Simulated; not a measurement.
Zr:

```
CELL_PARAMETERS angstrom
3.23200 0.00000 0.00000
-1.61600 2.79899 0.00000
0.00000 0.00000 5.14700
ATOMIC_POSITIONS crystal
Zr 0.33465 0.67413 0.25390
Zr 0.66535 0.32587 0.74610
```

The cell isn't the ideal one: atom 2 moved 0.06 Å.

A run of the program on this cell left the log below. Logs are shortened: lines on timing, memory, paths and dates and some standing lists are left out, and cuts for length are marked.

```text
Warning: RAYON_NUM_THREADS=2 ignored (pool sized by the plan → 2); use --threads N
Engine: dft, aarch64-unknown-linux-gnu
Pseudopotentials: kind: paw
Pseudopotential: Zr, paw, valence charge 12, recommended cutoff 420 eV (normal), Zr.paw
Functional definition: PBEsol
  exchange = pbesol_x
  correlation = pbesol_c
Crystal: 2 atoms, lattice volume = 46.562 Å³
Basis set: ecut = 420 eV, 929 PW (Γ), exchange–correlation on 48×48×72 points (8 copies of the dense FFT grid, shifted against one another)
Bands: 16, of which v1, the nominal top of the filled ones, is band 12 counted from 1 (11 counted from 0)
Symmetry: 2 space group operations
Space group: P-1 (ITA 2), of the structure as read, at distance tolerance 3.6e-5 Å
k-points: 203 of 405
Non-local potential: Zr, projectors of the file, l = 0: 3, l = 1: 2, l = 2: 2, l = 3: 2
PAW form: soft (Blöchl's): semilocal exchange-correlation on the pseudo side does not see the compensation charge
PAW frozen core: Zr, regenerated for the run's functional, and the local potential with it (the file was generated under x = pbe(κ = 0.804, μ = 0.2195149727645171), c = pbe(β = 0.06672455060314922))
PAW one-centre angular grid: Zr, 590 points (default); XC on 64 Gauss nodes
Initial density: superposition of atomic densities (neutral atoms: chi_scale 0, normalization atom), corrected by the library's trained network
Initial wavefunctions: pseudopotential atomic-orbital guess
Functional: x = pbesol(κ = 0.804, μ = 0.12345679012345678), c = pbesol(β = 0.046)
SCF iter   1: F=—  HF=-8257.264354 eV  |F-HF|=—  |Δ(HF+E_count)|=         —  Δρ=3.58e-3  dr2=2.99e-3  ethr=1.77e-3  ⟨swp⟩=4.8  Hψ=13825  notcnv=0
preconditioner: auto → Kerker (q_TF=auto, 2.443 Å⁻¹)  [metal: Δε(μ)=0.033 eV  Ē_g=3.157 eV  σ=0.050 eV  W_gap=0.16  n_scr=10 (ndim 8)  ℏωp=15.4 eV  f_vac=0.000  D(μ)=1.91/eV (n_scr^D=22)]
SCF iter   2: F=—  HF=-8257.263016 eV  |F-HF|=—  |Δ(HF+E_count)|=   1.34e-3  Δρ=2.05e-3  dr2=9.34e-4  ethr=1.25e-5  ⟨swp⟩=2.9  Hψ=7138  notcnv=0
SCF iter   3: F=—  HF=-8257.263035 eV  |F-HF|=—  |Δ(HF+E_count)|=   1.93e-5  Δρ=2.14e-4  dr2=2.04e-5  ethr=3.89e-6  ⟨swp⟩=2.5  Hψ=4220  notcnv=0
SCF iter   4: F=—  HF=-8257.263030 eV  |F-HF|=—  |Δ(HF+E_count)|=   5.02e-6  Δρ=7.76e-5  dr2=2.07e-6  ethr=8.49e-8  ⟨swp⟩=2.8  Hψ=5302  notcnv=0
iter 5 did not close the SCF: its close was put off for the readings that it lacked (scf_convergence_deferred on its scf_iter line)
SCF iter   5: F=-8257.263030 eV  HF=-8257.263030 eV  |F-HF|=1.02e-8  |Δ(HF+E_count)|=   3.28e-7  Δρ=9.79e-6  dr2=3.77e-8  ethr=8.61e-9  ⟨swp⟩=2.9  Hψ=5785  notcnv=0
[... 215 lines left out ...]
Internal energy: -8256.504721 eV  (E = F + TS)
E sigma→0 (E₀):  -8256.508779 eV
Entropy (-TS):   -0.008117 eV (-4.059 meV/atom)
Fermi energy:    18.806616 eV
--- Per-component energies (eV) ---
  E_band       = -66.316745
  E_kinetic    = 683.856575
  E_local      = -990.925161  (includes V_loc(G=0)·N_el)
  E_nonlocal   = 168.181918
  E_hartree    = 313.532293
  E_xc         = -326.843183
  E_vxc        = -388.694698  (∫ρ·V_xc dr)
  E_paw        = -5802.270638  (= ΣΔE_a)
  E_vpaw       = -165.800026  (= ΣTr[D̂ρ^β])
  E_aug_tail   = 0.000050  (compensation charges beyond the density's cutoff)
  E_ewald      = -2302.368017
  E_core_change = 0.331441  (= ΣΔE_core)
  E_smearing   = -0.008117  (= −TS)
  E_closure    = 0.000000  (closes the sum)
  Σ components = -8256.512838   (vs F -8256.512838, Δ=0.00e0)
--- Forces (eV/Å), atoms counted from 1 ---
  atom   1  Zr    -0.00013441    -0.00020258    -0.00025185
  atom   2  Zr     0.00013441     0.00020258     0.00025185
  max |Σ_I F_I| component: 0.00e0 eV/Å
--- Stress (GPa, compression-positive) ---
       29.990287      -0.002057      -0.001354
       -0.002057      29.987526      -0.001735
       -0.001354      -0.001735      29.994800
  P = ⅓ Tr σ = 29.9909 GPa (299.909 kbar)
--- Band table (eV; the first three rows and the last of 203) ---
  k-point 0: bands = ["-29.3328", "-28.9518", "-8.4394", "-6.4987", "-6.2458", "-6.2048", "-6.0868", "-6.0665", "13.1956", "15.3627", "18.3940", "19.5158", "20.9648", "21.0659", "21.0979", "21.1356"]
  k-point 1: bands = ["-29.2978", "-28.9896", "-8.2500", "-6.4803", "-6.4590", "-6.1936", "-6.1095", "-6.0981", "13.6050", "15.4147", "18.4733", "19.6440", "20.0240", "20.7676", "20.9457", "21.3192"]
  k-point 2: bands = ["-29.2048", "-29.0872", "-7.7375", "-7.0646", "-6.3536", "-6.2202", "-6.1642", "-6.1277", "14.5674", "15.3161", "18.5974", "18.9858", "20.0005", "20.4925", "20.5048", "20.8812"]
  k-point 202: bands = ["-28.8866", "-28.7478", "-8.1819", "-8.0564", "-7.3334", "-6.8649", "-6.6860", "-6.4949", "16.0234", "16.1518", "17.3187", "17.7921", "19.5188", "19.7717", "21.8752", "23.5130"]
--- Relaxed structure (17 steps of the walk, 14 accepted, 1 SCFs on fresh bases) ---
  F+E_penalty+E_count = -8256.51283792 eV   max|allowed force component| = 2.519e-4 eV/Å   (the final SCF, on the basis selected at the relaxed cell)
  cell:  # Å, volume = 35.0566 Å³
    - [2.8451226669016942, 0.023723620688252598, 3.514702550473729e-5]
    - [-1.4020160752174076, 2.4758183735566632, 1.7319912951835107e-5]
    - [5.597210393045416e-5, 6.416467982962054e-5, 4.953405300235295]
  atoms:
    - { symbol: Zr, position: [0.2500676896682615, 0.7500648027862235, 0.25000305629941133] }
    - { symbol: Zr, position: [0.7499323103317383, 0.24993519721377644, 0.7499969437005887] }
```

Task: What input gives this log?

Result: Relaxation of cell and atoms with PBEsol, no spin polarisation. The files as run (others can give the same):

input.yaml
```yaml
crystal:
  lattice:
    - [3.23199822, 0.0, 0.0]
    - [-1.61599911, 2.79899257, 0.0]
    - [0.0, 0.0, 5.147]
  atoms:
    - { symbol: Zr, position: [0.33465424, 0.67413001, 0.25389985] }
    - { symbol: Zr, position: [0.66534576, 0.32586999, 0.74610015] }
hamiltonian:
  xc: pbesol
  pseudopotentials: { kind: paw }
kpoints:
  mp_grid: { grid: [9, 9, 5] }
scf:
  occupations: { method: fermi_dirac, width: 0.05 }
output:
  forces: true
  stress: true
  eigenvalues: true
  write_density: true
  write_potential: true
  elf: true
  volumetric_format: npy
relax:
  f_tol: 0.01
  max_steps: 40
  cell: { stress_tol: 0.05, p_target: 30.0 }
```

Potentials or basis: built-in PAW.
The run is started by
```bash
$ dft run input.yaml --threads 2 --pin off --max-ram 5632MiB --backend cpu --events-out ev --progress --plain --runs-dir out
```

Caveat: the volume moved by over 15 %; the plane-wave basis is chosen anew once the cell has moved, so the energies of steps on either side of that aren't comparable; the PAW data sets come from PBE, with cores solved anew for the run's functional, which leaves a small shift of forces and pressure.

Cost: the PBEsol cell relaxation behind this (2 atoms in its input) took 90 s on 2 threads of Arm Neoverse V1, with a peak memory of 0.44 GiB. The host was shared, so the time is rough. The program was a development build.
